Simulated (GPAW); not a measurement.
# ZrN (Fm-3m) in GPAW: a series of runs

One crystal, ZrN, is run at these levels: BLYP+D3(BJ)+ATM, C09-vdW, PBEsol+D4; tasks: elastic constants, Fermi surface.

Everything below comes from runs of GPAW 26.7.0. Logs are shortened: lines on timing, memory, paths and dates and some standing lists are left out, and cuts for length are marked. The log counts tension as positive stress, the text compression.

### 1 The crystal as given

It takes space group Fm-3m (No. 225, cubic). Conventional cell: a = 4.600 Å, b = 4.600 Å, c = 4.600 Å, α = 90.00°, β = 90.00°, γ = 90.00°. Around Zr (site symmetry m-3m) lie 6 N at 2.30 Å. N (site symmetry m-3m) has 6 Zr at 2.30 Å as nearest neighbours.

### 2 Elastic constants, BLYP+D3(BJ)+ATM, 12.17 Å³/atom

run.py

```python
import json
import numpy as np
import spglib
from ase import Atoms
from ase.calculators.mixing import SumCalculator
from ase.constraints import FixSymmetry
from ase.filters import FrechetCellFilter
from ase.io import write
from ase.optimize import BFGS
from ase.stress import full_3x3_to_voigt_6_stress, voigt_6_to_full_3x3_strain, voigt_6_to_full_3x3_stress
from ase.units import GPa
from dftd3.ase import DFTD3
from gpaw import GPAW, PW, setup_paths

setup_paths.insert(0, '.')

atoms = Atoms(['Zr', 'N'],
              cell=[[0.0, 2.3, 2.3],
                    [2.3, 0.0, 2.3],
                    [2.3, 2.3, 0.0]],
              scaled_positions=[[0.5, 0.5, 0.5],
                                [0.0, 0.0, 0.0]],
              pbc=True)

calc = GPAW(mode=PW(800),
            xc='BLYP',
            kpts={'size': (10, 10, 10), 'gamma': True},
            occupations={'name': 'fermi-dirac', 'width': 0.05},
            nbands=19,
            convergence={'density': 1e-06, 'eigenstates': 1e-09},
            eigensolver='davidson',
            maxiter=150,
            txt='gpaw.txt')
atoms.calc = SumCalculator([calc, DFTD3(damping='d3bj', params_tweaks=dict(method='blyp', atm=True))])
atoms.set_constraint(FixSymmetry(atoms))
BFGS(FrechetCellFilter(atoms), trajectory='relax.traj', logfile='-').run(fmax=0.005, steps=40)
atoms.set_constraint()
energy = atoms.get_potential_energy()
forces = atoms.get_forces()
stress = atoms.get_stress()
calc.write('gs.gpw')
write('result.traj', atoms)
print('Cell:', atoms.cell.cellpar().round(4))
print(atoms.get_scaled_positions().round(5))

gpts = tuple(int(n) for n in calc.get_number_of_grid_points())
cell = atoms.cell[:].T
dataset = spglib.get_symmetry((atoms.cell[:], atoms.get_scaled_positions(), atoms.numbers), symprec=1e-4)
rotations = [cell @ w @ np.linalg.inv(cell) for w in dataset['rotations']]
strains, clamped, relaxed = [], [], []
for v in [0, 3]:
    for e in (-0.005, 0.005):
        voigt = np.zeros(6)
        voigt[v] = e
        F = voigt_6_to_full_3x3_strain(voigt)
        a = atoms.copy()
        a.set_cell(atoms.cell[:] @ F, scale_atoms=True)
        c = GPAW(mode=PW(800),
                 xc='BLYP',
                 kpts={'size': (10, 10, 10), 'gamma': True},
                 occupations={'name': 'fermi-dirac', 'width': 0.05},
                 nbands=19,
                 convergence={'density': 1e-06, 'eigenstates': 1e-09},
                 eigensolver='davidson',
                 maxiter=150,
                 gpts=gpts,
                 txt=f'strain-{v}{e:+.3f}.txt')
        a.calc = SumCalculator([c, DFTD3(damping='d3bj', params_tweaks=dict(method='blyp', atm=True))])
        s0 = s1 = a.get_stress() - stress
        BFGS(a, logfile=None).run(fmax=0.003, steps=25)
        s1 = a.get_stress() - stress
        print(v, e, 'clamped', (s0 / GPa).round(3), 'relaxed', (s1 / GPa).round(3), flush=True)
        for R in rotations:  # images under the point group
            eps = R @ (F - np.eye(3)) @ R.T
            strains.append(full_3x3_to_voigt_6_stress(eps) * [1, 1, 1, 2, 2, 2])
            for s, rows in ((s0, clamped), (s1, relaxed)):
                rows.append(full_3x3_to_voigt_6_stress(R @ voigt_6_to_full_3x3_stress(s) @ R.T))

C0, C = (np.linalg.lstsq(np.array(strains), np.array(s), rcond=None)[0].T / GPa for s in (clamped, relaxed))
print('Clamped-ion Cij (GPa):')
print(C0.round(1))
print('Relaxed-ion Cij (GPa):')
print(C.round(1))
json.dump({'clamped': C0.tolist(), 'relaxed': C.tolist()}, open('elastic.json', 'w'))
```

Potentials or basis: PAW data sets generated in the run's folder for this functional, pw.

Started as:

```console
$ gpaw-setup -f BLYP N Zr
$ OMP_NUM_THREADS=1 python run.py
```

gpaw.txt:

```text
__  _  _
 | _ |_)|_||  |
 |__||  | ||/\| - 26.7.0

Input parameters:
  mode=PW(ecut=800.0),
  convergence={'density': 1e-06, 'eigenstates': 1e-09},
  eigensolver=Davidson(niter=2),
  kpts=MonkhorstPack(size=(10, 10, 10), gamma=True),
  maxiter=150,
  nbands=19,
  occupations=Occupations(name='fermi-dirac', width=0.05),
  xc=XC(name='BLYP')

Diagonalizing LCAO Hamiltonian
Converting LCAO to pw mode

              Zr

       N

Atoms  # Å, Bohr magnetons
|   | symbol |        x |        y |        z |    initial magnetic moments |
|---|--------|----------|----------|----------|-----------------------------|
| 0 |     Zr | 2.300000 | 2.300000 | 2.300000 | ( 0.0000,  0.0000,  0.0000) |
| 1 |      N | 0.000000 | 0.000000 | 0.000000 | ( 0.0000,  0.0000,  0.0000) |
[... 186 lines left out ...]
convergence criteria:
- Maximum integral of absolute [dens]ity change: 1e-06 electrons / valence electron
- Maximum integral of absolute [eigenst]ate change: 1e-09 eV^2 / valence electron
- Maximum [total energy] change in last 3 cyles: 0.0005 eV / valence electron
maximum number of iterations: 150

SCF iterations
|iter     | |      energy | eigst |  dens |
|---------|-|-------------|-------|-------|
|iter:   1| |  -20.006018 | +0.11 |       |
|iter:   2| |  -19.291663 | -1.01 | -0.85 |
|iter:   3| |  -17.761262 | -1.06 | -0.91 |
|iter:   4| |  -17.755955 | -2.48 | -1.59 |
|iter:   5| |  -17.760844c| -2.84 | -1.77 |
|iter:   6| |  -17.760540c| -4.56 | -2.66 |
|iter:   7| |  -17.760552c| -5.50 | -3.37 |
|iter:   8| |  -17.760553c| -6.52 | -3.96 |
|iter:   9| |  -17.760554c| -7.38 | -4.54 |
|iter:  10| |  -17.760554c| -8.65 | -5.36 |
|iter:  11| |  -17.760554c| -9.87c| -5.90 |
|iter:  12| |  -17.760554c|-10.94c| -7.11c|
[... 44 lines left out ...]
Stress tensor  # eV/Ang^3
|         x |         y |         z |
|-----------|-----------|-----------|
| -0.029068 |  0.000000 |  0.000000 |
|  0.000000 | -0.029068 |  0.000000 |
|  0.000000 |  0.000000 | -0.029068 |

Forces  # eV/Ang
|       x |        y |        z |
|---------|----------|----------|
| 0.00000 |  0.00000 | -0.00000 |  # Zr   0
| 0.00000 | -0.00000 | -0.00000 |  # N    1

Interpolating wave functions to new cell

              Zr

       N

Atoms  # Å, Bohr magnetons
|   | symbol |        x |        y |        z |    initial magnetic moments |
|---|--------|----------|----------|----------|-----------------------------|
| 0 |     Zr | 2.290254 | 2.290254 | 2.290254 | ( 0.0000,  0.0000,  0.0000) |
| 1 |      N | 0.000000 | 0.000000 | 0.000000 | ( 0.0000,  0.0000,  0.0000) |

Unit cell  # Å
| periodic |        x |         y |        z |  lengths |    angles |
|----------|----------|-----------|----------|----------|-----------|
|      yes | 0.000000 |  2.290254 | 2.290254 | 3.238908 | 60.000000 |
|      yes | 2.290254 | -0.000000 | 2.290254 | 3.238908 | 60.000000 |
|      yes | 2.290254 |  2.290254 | 0.000000 | 3.238908 | 60.000000 |

Number of symmetries: 48
Symmetry operations  # r_c * U_cc + t_c -> r_c
|    | kind |            matrix            |
|----|------|------------------------------|
|  0 |  σ   |  1, 0, 0,  1, 0,-1,  1,-1, 0 |
|  1 |  C2  |  1, 0, 0,  1,-1, 0,  1, 0,-1 |
|  2 |  E   |  1, 0, 0,  0, 1, 0,  0, 0, 1 |
|  3 |  σ   |  1, 0, 0,  0, 0, 1,  0, 1, 0 |
|  4 |  C4  |  1, 0,-1,  1, 0, 0,  1,-1, 0 |
|  5 |  S6  |  1, 0,-1,  1,-1, 0,  1, 0, 0 |
|  6 |  σ   |  1, 0,-1,  0, 1,-1,  0, 0,-1 |
|  7 |  C3  |  1, 0,-1,  0, 0,-1,  0, 1,-1 |
|  8 |  S6  |  1,-1, 0,  1, 0, 0,  1, 0,-1 |
|  9 |  C4  |  1,-1, 0,  1, 0,-1,  1, 0, 0 |
| 10 |  C3  |  1,-1, 0,  0,-1, 1,  0,-1, 0 |
| 11 |  σ   |  1,-1, 0,  0,-1, 0,  0,-1, 1 |
| 12 |  σ   |  0, 1, 0,  1, 0, 0,  0, 0, 1 |
| 13 |  C4  |  0, 1, 0,  0, 1,-1, -1, 1, 0 |
[... 223 lines left out ...]
Stress tensor  # eV/Ang^3
|         x |         y |         z |
|-----------|-----------|-----------|
| -0.049597 |  0.000000 |  0.000000 |
|  0.000000 | -0.049597 |  0.000000 |
|  0.000000 |  0.000000 | -0.049597 |

Forces  # eV/Ang
|       x |        y |        z |
|---------|----------|----------|
| 0.00000 | -0.00000 | -0.00000 |  # Zr   0
| 0.00000 | -0.00000 | -0.00000 |  # N    1

Interpolating wave functions to new cell

              Zr

       N

Atoms  # Å, Bohr magnetons
|   | symbol |        x |        y |        z |    initial magnetic moments |
|---|--------|----------|----------|----------|-----------------------------|
| 0 |     Zr | 2.274802 | 2.274802 | 2.274802 | ( 0.0000,  0.0000,  0.0000) |
| 1 |      N | 0.000000 | 0.000000 | 0.000000 | ( 0.0000,  0.0000,  0.0000) |
[... 192 lines left out ...]
SCF iterations
|iter     | |      energy | eigst |  dens |
|---------|-|-------------|-------|-------|
|iter:   1| |  -17.725428 |       |       |
|iter:   2| |  -17.723063 | -3.32 | -1.95 |
|iter:   3| |  -17.712884 | -2.95 | -1.98 |
|iter:   4| |  -17.712368 | -3.95 | -2.56 |
|iter:   5| |  -17.712080c| -4.74 | -2.66 |
|iter:   6| |  -17.712285c| -5.28 | -3.15 |
|iter:   7| |  -17.712284c| -6.73 | -4.27 |
|iter:   8| |  -17.712284c| -7.76 | -4.77 |
|iter:   9| |  -17.712284c| -9.01c| -5.72 |
|iter:  10| |  -17.712284c| -9.99c| -6.18c|

Converged in 10 steps
Energy contributions relative to reference atoms: (reference = -99390.978732)

Energy contributions:
  Kinetic:          22.969133
  Coulomb:         -23.336804
  Zero:              0.398031
  External:          0.000000
  Xc:              -17.739652
  Entropy:          -0.005982
  Spinorbit:         0.000000
  ----------------------------
  Free energy:     -17.715275
  Extrapolated:    -17.712284
[... 29 lines left out ...]
Stress tensor  # eV/Ang^3
|         x |         y |         z |
|-----------|-----------|-----------|
| -0.084560 |  0.000000 |  0.000000 |
|  0.000000 | -0.084560 |  0.000000 |
|  0.000000 |  0.000000 | -0.084560 |

Forces  # eV/Ang
|        x |        y |        z |
|----------|----------|----------|
| -0.00000 |  0.00000 | -0.00000 |  # Zr   0
| -0.00000 | -0.00000 | -0.00000 |  # N    1

Interpolating wave functions to new cell

              Zr

       N

Atoms  # Å, Bohr magnetons
|   | symbol |        x |        y |        z |    initial magnetic moments |
|---|--------|----------|----------|----------|-----------------------------|
| 0 |     Zr | 2.275349 | 2.275349 | 2.275349 | ( 0.0000,  0.0000,  0.0000) |
| 1 |      N | 0.000000 | 0.000000 | 0.000000 | ( 0.0000,  0.0000,  0.0000) |
[... 248 lines left out ...]
Stress tensor  # eV/Ang^3
|         x |         y |         z |
|-----------|-----------|-----------|
| -0.083268 |  0.000000 |  0.000000 |
|  0.000000 | -0.083268 | -0.000000 |
|  0.000000 | -0.000000 | -0.083268 |

Forces  # eV/Ang
|        x |        y |        z |
|----------|----------|----------|
| -0.00000 | -0.00000 | -0.00000 |  # Zr   0
| -0.00000 |  0.00000 | -0.00000 |  # N    1

# Writing to gs.gpw (mode='')
```

Wall time 4.9 min (1 thread of Arm Neoverse V2, shared host); peak memory 0.34 GiB.

Results:

```yaml
Free_energy: -19.6545 eV
Relaxed_volume: 11.78 Å³/atom
Relaxed_cell: a = 3.218 Å, b = 3.218 Å, c = 3.218 Å, α = 60.00°, β = 60.00°, γ = 60.00°
Space_group_after_relaxing_to_0.05_Å: Fm-3m (No. 225)
Pressure_after_relaxing: 0.0 GPa
Band_gap_on_the_k_mesh: none (metal or under the smearing width)
Elastic_constants_C11_C12_C44: 547, 115, 122 GPa
Voigt_bulk_modulus: 259 GPa
Bulk_modulus_Hill: 259 GPa
Shear_modulus_Hill: 153 GPa
Young's_modulus: 384 GPa
Poisson's_ratio_from_the_elastic_constants: 0.25
Dispersion_energy_per_atom: -0.969 eV
```

Caveat: the density grid can change from cell to cell, which puts small steps into energies and stress; elastic constants of metals need much finer meshes, so these are rough; pairwise dispersion overbinds metals, which lowers pressure and volume.

[end of part 1 of 2]
